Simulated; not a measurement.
**K and its substituted relatives**

Computed with an electronic-structure code, DFT PBE, scalar-relativistic, plane waves, PAW. (420 eV cutoff, 10×10×6 k-mesh, Gaussian smearing of 0.10 eV, no spin polarisation)

Reference structure (relaxed):

```xyz
2
Lattice="2.3965 -4.0168 0.0000 2.3965 4.0168 0.0000 0.0000 0.0000 7.6528" Properties=species:S:1:pos:R:3 pbc="T T T"
K     2.3965   -2.5888    1.9132
K     2.3965    2.5888    5.7396
```

Each substitution replaces an element on all its sites; cell and atoms are then relaxed within the symmetry of the start. The crystals needn't be the stable forms of their compositions. Lengths are those of the primitive cell. Mesh and smearing follow each crystal's size and gap, and all runs are without spin polarisation.

Spin-orbit coupling is left out, which matters for the bands and energies of heavy elements.

Question: Give the relaxed structure after K→Rb.

Answer:
```xyz
2
Lattice="2.5707 -4.3309 0.0000 2.5707 4.3309 0.0000 0.0000 0.0000 8.2020" Properties=species:S:1:pos:R:3 pbc="T T T"
Rb    2.5707   -2.8133    2.0505
Rb    2.5707    2.8133    6.1515
```
Symmetry: Cmcm, No. 63, orthorhombic system. Conventional cell: a = 5.141 Å, b = 8.662 Å, c = 8.202 Å, α = 90.00°, β = 90.00°, γ = 90.00°.

Question: Give the relaxed structure after K→Li.

Answer:
```xyz
2
Lattice="1.5310 -2.6483 0.0000 1.5310 2.6483 0.0000 0.0000 0.0000 4.9874" Properties=species:S:1:pos:R:3 pbc="T T T"
Li    1.5310   -1.7599    1.2469
Li    1.5310    1.7599    3.7406
```
The structure is orthorhombic, space group Cmcm (No. 63). Conventional cell: a = 3.062 Å, b = 5.297 Å, c = 4.987 Å, α = 90.00°, β = 90.00°, γ = 90.00°. Around Li (site symmetry m2m) lie 12 Li at 3.05 to 3.06 Å.

Timing: 7 of the runs behind this (PBE cell relaxation; inputs of 2 atoms) took 8.9 to 72 s of wall time each (median 40 s), on 1 to 2 threads (processor not recorded). The program was a development build.
